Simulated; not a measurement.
How fast does B move in ZrS?

All numbers below come from an electronic-structure code, DFT PBE, scalar-relativistic, plane waves, PAW. Run with 420 eV cutoff, 4×4×4 k-mesh, Gaussian smearing of 0.10 eV, no spin polarisation.

Host crystal, relaxed:

```
Zr S
1.0
     0.00000    2.61426    2.61426
     2.61426    0.00000    2.61426
     2.61426    2.61426    0.00000
Zr S
1 1
Direct
  0.00000 0.00000 0.00000
  0.50000 0.50000 0.50000
```

In a supercell of 16 host sites, interstitial B hops to an equivalent place, moving 0.71 Å. Climbing-image nudged elastic band at fixed cell; the order of the saddle wasn't checked, and the small cell leaves errors of about a tenth of an eV.

A cell with an odd number of electrons and no spin polarisation is a metal by construction and may be lower with spin.

| image | path (Å) | E − E(0) (eV) |
| --- | --- | --- |
| 0 | 0.00 | 0.000 |
| 1 | 0.81 | 0.074 |
| 2 | 1.62 | 0.163 |
| 3 | 2.43 | 0.357 |
| 4 | 2.89 | 0.274 |
| 5 | 3.36 | 0.113 |
| 6 | 3.83 | 0.000 |

Problem. What are the barriers forward and back, and what attempt frequency does the shape suggest?

Solution. Forward 0.36 eV, back 0.36 eV, the ends being level. For a sinusoidal profile E_b sin²(πx/l), with the B atom alone moving, ν = (1/l)√(E_b/2m) = 1.8×10¹³ s⁻¹, within an order of magnitude of the customary 10¹³ s⁻¹; a true prefactor needs the vibrations at the minimum and at the saddle.

Problem. With ν = 10¹³ s⁻¹, give the forward jump rate along this one path, the wait 1/k for that jump, the diffusivity D ≈ l²k and the distance √(Dt) covered in an hour at 300, 600 and 1000 K, taking the host as solid throughout.

Solution. k = ν exp(−E_b/k_BT):
```
T (K) k (1/s) wait (s) D (cm²/s)  √(Dt) in 1 h (nm)
  300   1.0×10⁷   9.9×10⁻⁸  5.0×10⁻¹⁰            1.3×10⁴
  600  1.0×10¹⁰  1.0×10⁻¹⁰   5.0×10⁻⁷            4.2×10⁵
 1000  1.6×10¹¹  6.3×10⁻¹²   7.9×10⁻⁶            1.7×10⁶
```

D = l²k holds for six equivalent jumps in three dimensions (z l²k/6) and is a scale otherwise. Long-range transport needs a connected net of such jumps, and traps slow it. D is that of an interstitial already there. An error of 0.1 eV in the barrier changes k by a factor of 48 at 300 K and 3.2 at 1000 K.

Cost: 1 run of about 99 core-minutes, on Oxide Virtual Turin-like Processor (Zen 5) (shared hosts).